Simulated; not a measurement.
# RbHS, space group Amm2: densities of the highest filled and lowest empty bands

Program: an electronic-structure code through its Python package.

Input file `rbhs.cif`:
```cif
data_RbHS
_cell_length_a 3.321670
_cell_length_b 4.400043
_cell_length_c 4.400043
_cell_angle_alpha 89.14391
_cell_angle_beta 90.00000
_cell_angle_gamma 90.00000
_symmetry_space_group_name_H-M 'P 1'
_symmetry_Int_Tables_number 1
loop_
_symmetry_equiv_pos_as_xyz
'x, y, z'
loop_
_atom_site_label
_atom_site_type_symbol
_atom_site_fract_x
_atom_site_fract_y
_atom_site_fract_z
Rb1 Rb    0.000000    0.628548    0.628548
H2 H    0.000000    0.097907    0.097907
S3 S    0.500000    0.141545    0.141545
```

Interactive session:
```pycon
>>> import itertools
>>> import warnings
>>> import dft as az
>>> from ase.io import read
>>> import numpy as np
>>> warnings.simplefilter("ignore", az.DeckWarning)
>>> atoms = read("rbhs.cif")
>>> cell = az.Crystal.from_ase(atoms)
>>> cell.resolved().sites[-1]
Site(symbol='S', position=(0.49999999999999994, 0.141545, 0.141545), moment=None, axis=None, held=None, saved=None)
>>> model = (
...     cell.calculation()
...     .scf(tolerance=1e-05, max_iterations=150, extra_bands=2)
...     .basis(630)
...     .functional(az.Functional.PBESOL)
...     .kpoints(5, 4, 4, center="gamma")
...     .occupations("fixed")
...     .band_densities([("v3", "v1"), ("c1", "c1")])
... )
>>> outcome = model.run(threads=1)

>>> rep = outcome.report
>>> rep["free_energy_ev"]
-4119.249957107174
>>> rep["published_state_doubts"]
[]
>>> sorted(key for key in rep if key.endswith("_ev"))
['band_edges_ev', 'eigenvalues_ev', 'energy_sigma0_ev', 'entropy_ts_ev', 'fermi_energy_ev', 'free_energy_ev', 'gap_by_band_count_ev', 'harris_foulkes_ev', 'internal_energy_ev', 'lagrangian_ev', 'lagrangian_sigma0_ev', 'loop_eigenvalues_ev', 'loop_fermi_energy_ev', 'occupations_fermi_energy_ev', 'residual_norms_ev']
>>> cell = np.asarray(outcome.lattice.cell_ang)
>>> for names, window in zip([("v3", "v1"), ("c1", "c1")], outcome.band_densities().windows):
...     density = window.outcome.density
...     rho = density.channels[0].density_e_per_ang3
...     axes = density.fft_grid_basis @ cell
...     points = np.stack(np.meshgrid(*(np.arange(n) / n for n in rho.shape), indexing="ij"), axis=-1)
...     print("bands", names, "electrons", np.round(window.outcome.n_electrons, 3), "peak", round(float(rho.max()), 3), "e/A^3")
...     for index, site in enumerate(outcome.lattice.sites):
...         offset = points - np.asarray(site.position_ang) @ np.linalg.inv(axes)
...         offset -= np.round(offset)
...         distance = np.min([np.linalg.norm((offset + image) @ axes, axis=-1) for image in itertools.product((-1, 0, 1), repeat=3)], axis=0)
...         print(f"   {index} {site.symbol:2s} {100 * rho[distance < 0.8].sum() / rho.sum():5.1f} % within 0.8 A")
...
bands ('v3', 'v1') electrons [6.] peak 1.122 e/A^3
   0 Rb   1.3 % within 0.8 A
   1 H   10.8 % within 0.8 A
   2 S   22.9 % within 0.8 A
bands ('c1', 'c1') electrons [2.] peak 0.862 e/A^3
   0 Rb   3.4 % within 0.8 A
   1 H   17.0 % within 0.8 A
   2 S    9.2 % within 0.8 A
```

These settings explore the input space; cutoff and mesh may be short of convergence. Along an axis with an odd division the mesh misses the point at one half; a gap read on a finite mesh is an upper bound on this functional's gap. Semilocal gaps usually lie well under measured ones. The Fermi level of a run with fixed occupations marks the highest occupied state on its mesh, not mid-gap. The structure comes from a database of computed cells and needn't be a stable or known phase. Gaps and levels are Kohn-Sham values on a finite set of k-points, without spin-orbit coupling. The windows are summed over all k-points with every state counted as full, the empty ones too; where a window cuts a degenerate level its bands share the weight. Values near the nuclei depend on the potentials. Spheres that overlap count density twice, so shares are no populations. Wall time of the script: 9.8 s on 1 thread of Arm Neoverse N1, on a shared host, peak memory 0.44 GiB.

(Lines on the test bed's own set-up are left out of the output.)
